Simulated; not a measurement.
## MnPt3 under changes of volume

One of the cells (14.830 Å³/atom); the others are scaled copies at fixed shape and fractional positions:

```xyz
4
Lattice="3.9000 0.0000 0.0000 0.0000 3.9000 0.0000 0.0000 0.0000 3.9000" Properties=species:S:1:pos:R:3 pbc="T T T"
Pt    1.9500    1.9500    0.0000
Pt    1.9500    0.0000    1.9500
Pt    0.0000    1.9500    1.9500
Mn    0.0000    0.0000    0.0000
```

| Property | Result |
| --- | --- |
| Program | unnamed code |
| Functional | LDA |
| Potentials or basis | built-in PAW |
| Cutoff | 420 eV (not typed: the program's choice for these potentials) |
| k mesh | 7 × 7 × 7 |
| Occupations | fermi-dirac, width 0.05 eV |
| Spin | collinear spin, ferromagnetic start |
| Starting moments | [0.0, 0.0, 0.0, 4.0] μB |

```csv
volume (Å³/atom),energy over the lowest point (meV/atom),pressure (GPa),moment (μB per cell)
13.940,3.80,5.0,4.10
14.237,0.00,-0.9,4.12
14.533,6.58,-6.1,4.14
14.830,?,?,?
15.126,46.01,-14.8,4.16
15.423,76.77,-18.3,4.17
15.720,113.67,-21.4,4.18
```

Problem. What does the run at 14.830 Å³/atom give?

Solution. Energy over the lowest point 22.28 meV/atom; pressure -10.7 GPa; moment 4.15 μB per cell.

Worked out: A Birch-Murnaghan fit of order 3 (a polynomial in V^(-2/3)) to the other rows has its minimum at 14.19 Å³/atom with B0 = V·E''(V) = 274 GPa and B' = 5.3. It gives 22.33 meV/atom at 14.830 Å³/atom, against the run's 22.28, and -dE/dV = -10.8 GPa, against -10.7. A parabola through the other rows of the moment, of slope 0.0433 μB per Å³/atom there, gives 4.15 μB, against the run's 4.15.

Energies are extrapolated to zero smearing.

Caveats: the PAW data sets come from PBE, with cores solved anew for the run's functional, which leaves a small shift of forces and pressure.

Run times: 7 timed runs behind this (LDA single point; inputs of 4 atoms) took 6.5 to 7.2 s of wall time each (median 6.8 s), on one thread of Intel Xeon at 2.3 GHz. Launch command: `dft run input.yaml --threads 1 --pin off --max-ram 3584MiB --backend cpu --events-out ev --progress --plain --runs-dir out`. The hosts were shared, so the times are rough. The program was a development build.
